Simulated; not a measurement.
From input file to script: SrC2, space group C2/c.

```yaml
crystal:
  lattice:
    - [3.52275, -2.23405, 0.0]
    - [3.52275, 2.23405, 0.0]
    - [-2.274664, 0.0, 7.339183]
  atoms:
    - { symbol: Sr, position: [0.8167, 0.1833, 0.25] }
    - { symbol: Sr, position: [0.1833, 0.8167, 0.75] }
    - { symbol: C, position: [0.113, 0.443, 0.061] }
    - { symbol: C, position: [0.557, 0.887, 0.439] }
    - { symbol: C, position: [0.887, 0.557, 0.939] }
    - { symbol: C, position: [0.443, 0.113, 0.561] }
basis:
  ecutwfc: 517.0163386738
kpoints:
  mp_grid: { kspacing: 0.44 }
hamiltonian:
  xc: r2scan
scf:
  occupations: { method: fixed }
output:
  forces: true
```

On the command line:
```console
$ dft run input.yaml --threads 1 --pin off --max-ram 3072MiB --backend cpu --events-out ev --progress --plain --runs-dir out
Engine: dft, x86_64-unknown-linux-gnu
Pseudopotentials: kind: paw
Pseudopotential: Sr, paw, valence charge 10, recommended cutoff 500 eV (meta_gga), Sr.paw
Pseudopotential: C, paw, valence charge 4, recommended cutoff 500 eV (meta_gga), C.paw
Functional definition: r2SCAN
  parameter k0 = 0.174
  parameter k1 = 0.065
  parameter a1 = 4.9479
  exchange = r2scan_x(k0 = k0, k1 = k1, a1 = a1)
  correlation = r2scan_c
Crystal: 6 atoms, lattice volume = 115.519 Å³
Basis set: ecut = 517.0163386738 eV, 3075 PW (Γ), exchange–correlation on 128×128×240 points (64 copies of the dense FFT grid, shifted against one another)
Bands: 24, of which v1, the nominal top of the filled ones, is band 18 counted from 1 (17 counted from 0)
Symmetry: 4 space group operations
Space group: C2/c (ITA 15), of the structure as read, at distance tolerance 4.9e-5 Å
k-points: 14 of 32
Non-local potential: Sr, projectors of the file, l = 0: 3, l = 1: 2, l = 2: 2
Non-local potential: C, projectors of the file, l = 0: 2, l = 1: 2, l = 2: 1
PAW form: soft (Blöchl's): semilocal exchange-correlation on the pseudo side does not see the compensation charge
PAW frozen core: Sr, regenerated for the run's functional (the file was generated under x = pbe(κ = 0.804, μ = 0.2195149727645171), c = pbe(β = 0.06672455060314922))
PAW frozen core: C, regenerated for the run's functional (the file was generated under x = pbe(κ = 0.804, μ = 0.2195149727645171), c = pbe(β = 0.06672455060314922))
PAW one-centre angular grid: Sr, 302 points (default); XC on 160 Gauss nodes
PAW one-centre angular grid: C, 302 points (default); XC on 239 of its mesh's 2573 points in the sphere
Initial density: superposition of atomic densities (neutral atoms: chi_scale 0, normalization atom), corrected by the library's trained network
Initial wavefunctions: pseudopotential atomic-orbital guess
Functional: x = r2scan, c = r2scan; τ floored in thin density (d = 2e-4 eV/Å³)
SCF iter   1: F=—  HF=-8117.207366 eV  |F-HF|=—  |Δ(HF+E_count)|=         —  Δρ=4.63e-3  dr2=1.56e-2  dr2_τ=9.25e-1  ethr=1.77e-3  ⟨swp⟩=5.4  Hψ=1591  notcnv=0  defer=47
preconditioner: auto → Resta (q_TF=auto, 2.246 Å⁻¹)  ε∞=2.9  [insulator: Δε(μ)=2.861 eV  Ē_g=14.261 eV  n_scr=26 (ndim 8)  ℏωp=19.5 eV  f_vac=0.000  ε∞_Penn≈2.9]
SCF iter   2: F=—  HF=-8117.248039 eV  |F-HF|=—  |Δ(HF+E_count)|=   4.07e-2  Δρ=3.28e-3  dr2=5.61e-3  dr2_τ=4.58e-4  ethr=4.34e-5  ⟨swp⟩=3.0  Hψ=775  notcnv=0  defer=56
SCF iter   3: F=—  HF=-8117.240793 eV  |F-HF|=—  |Δ(HF+E_count)|=   7.25e-3  Δρ=6.83e-4  dr2=8.01e-4  dr2_τ=2.03e-4  ethr=1.56e-5  ⟨swp⟩=3.0  Hψ=571  notcnv=0  defer=42
automatic band count: iteration 3 solves 23 bands in place of 24: the levels show a gap, and the empty bands left out lie too high to hold charge; the band table lists the bands solved (type scf.n_extra_bands for more)
SCF iter   4: F=—  HF=-8117.240613 eV  |F-HF|=—  |Δ(HF+E_count)|=   1.80e-4  Δρ=2.84e-4  dr2=4.83e-5  dr2_τ=4.72e-6  ethr=2.23e-6  ⟨swp⟩=2.4  Hψ=473  notcnv=0  defer=42
SCF iter   5: F=—  HF=-8117.240610 eV  |F-HF|=—  |Δ(HF+E_count)|=   3.04e-6  Δρ=5.14e-5  dr2=2.04e-6  dr2_τ=1.50e-7  ethr=1.34e-7  ⟨swp⟩=2.1  Hψ=463  notcnv=0  defer=42
SCF iter   6: F=-8117.240612 eV  HF=-8117.240612 eV  |F-HF|=1.52e-8  |Δ(HF+E_count)|=   1.77e-6  Δρ=1.16e-5  dr2=1.02e-7  dr2_τ=1.21e-8  ethr=3.21e-10  ⟨swp⟩=5.0  Hψ=1648  notcnv=0
SCF 1 converged in 6 iterations: F = -8117.240612 eV  dr2 = 1.02e-7
  greatest PAW one-centre occupation: 0.988 electrons in one spin orbital (limit 2), on the Sr atom at site 1 (counted from 0), in its partial waves of l = 0
SCF converged after 6 iterations
Free energy (F): -8117.240612 eV
Harris-Foulkes:  -8117.240612 eV  (|F-HF|=1.52e-8)
Internal energy: -8117.240612 eV  (E = F + TS)
E sigma→0 (E₀):  -8117.240612 eV
Fermi energy:    4.003495 eV
--- Per-component energies (eV) ---
  E_band       = -253.241731
  E_kinetic    = 845.236706
  E_local      = -1866.183724  (includes V_loc(G=0)·N_el)
  E_nonlocal   = 517.150244
  E_hartree    = 470.915357
  E_xc         = -515.343050
  E_vxc        = -615.169850  (∫ρ·V_xc dr)
  E_paw        = -5834.494850  (= ΣΔE_a)
  E_vpaw       = -109.565966  (= ΣTr[D̂ρ^β])
  E_aug_tail   = 0.000014  (compensation charges beyond the density's cutoff)
  E_vtau       = 33.456367  (kinetic-family band-sum trace: ∫τ·v_τ [+ j·A + Jᵃ·Aᵃ] dr)
  E_ewald      = -1734.130141
  E_core_change = -0.391168  (= ΣΔE_core)
  E_smearing   = -0.000000  (= −TS)
  E_closure    = -0.000000  (closes the sum)
  Σ components = -8117.240612   (vs F -8117.240612, Δ=0.00e0)
--- Forces (eV/Å), atoms counted from 1 ---
  atom   1  Sr     0.00000000     0.11863620    -0.00000000
  atom   2  Sr    -0.00000000    -0.11863620     0.00000000
  atom   3  C      0.71440935    -4.78213625     5.23697025
  atom   4  C     -0.71440935    -4.78213625    -5.23697025
  atom   5  C     -0.71440935     4.78213625    -5.23697025
  atom   6  C      0.71440935     4.78213625     5.23697025
  max |Σ_I F_I| component: 8.88e-16 eV/Å
```

The script, `run_scf.py`:
```python
'''Ground state of SrC2 at the given structure.'''

import json
import warnings

import dft
from ase import Atoms
import pandas as pd

warnings.simplefilter('ignore', dft.DeckWarning)

atoms = Atoms(
    ['Sr', 'Sr', 'C', 'C', 'C', 'C'],
    scaled_positions=[
        (0.8167, 0.1833, 0.25),
        (0.1833, 0.8167, 0.75),
        (0.113, 0.443, 0.061),
        (0.557, 0.887, 0.439),
        (0.887, 0.557, 0.939),
        (0.443, 0.113, 0.561),
    ],
    cell=[
        (3.52275, -2.23405, 0.0),
        (3.52275, 2.23405, 0.0),
        (-2.274664, 0.0, 7.339183),
    ],
    pbc=True,
)
cell = dft.Crystal.from_ase(atoms)

# the calculation
job = (
    cell.calculation()
    .functional('r2SCAN')
    .kpoints(spacing=0.44)
    .basis(19 * dft.Ha)
    .occupations(dft.OccupationsMethod.FIXED)
    .forces()
)
def show(event):
    row = event['data']
    if event['event'] == 'scf_iter' and row.get('free_energy_ev') is not None:
        print(f'  iteration {row["iter"]:3d}  F = {row["free_energy_ev"]:.6f} eV  residual {row["dr2_ev"]:.2e}')


done = job.session().plan().execute(on_event=show)
summary = done.report

print('%-22s %14.5f eV' % ('F = E - TS', summary['free_energy_ev']))
print('%-22s %14.5f eV' % ('E', summary['internal_energy_ev']))
print('%-22s %14.5f eV' % ('Harris-Foulkes', summary['harris_foulkes_ev']))
print('%-22s %14.5f eV' % ('Fermi level', summary['fermi_energy_ev']))

keep = ['free_energy_ev', 'energy_sigma0_ev', 'fermi_energy_ev', 'n_iterations', 'converged', 'magnetization_mub', 'n_kpoints']
with open('src2.json', 'w') as handle:
    json.dump({key: summary[key] for key in keep}, handle, indent=1)

# forces in eV per angstrom
table = pd.DataFrame(summary['forces_ev_ang'], columns=['fx', 'fy', 'fz'])
table.insert(0, 'atom', [site['symbol'] for site in summary['lattice']['sites']])
print(table.round(4).to_string())
```

`python run_scf.py` gives:
```text
  iteration   7  F = -8117.240612 eV  residual 3.46e-09
F = E - TS                -8117.24061 eV
E                         -8117.24061 eV
Harris-Foulkes            -8117.24061 eV
Fermi level                   4.00336 eV
  atom      fx      fy      fz
0   Sr  0.0000  0.1185 -0.0000
1   Sr -0.0000 -0.1185  0.0000
2    C  0.7144 -4.7818  5.2366
3    C -0.7144 -4.7818 -5.2366
4    C -0.7144  4.7818 -5.2366
5    C  0.7144  4.7818  5.2366
```

Notes:
- Total energies depend on the potentials; only differences at equal settings carry meaning. A total without «per atom» is that of the cell as typed.
- With fixed filling the reported Fermi level is the top filled level among the k-points of the SCF.
- The k-point mesh is coarse, and energy and stress weren't tested for convergence.
- An absolute Fermi energy rests on an arbitrary zero of the periodic potential and has no direct meaning.
- The structure is a deposited one; some such entries were measured under pressure or heat, so a shift against it needn't be the functional's error alone.
- Cost: roughly 8 core-seconds.

(Lines on the test bed's own set-up are left out of the output.)
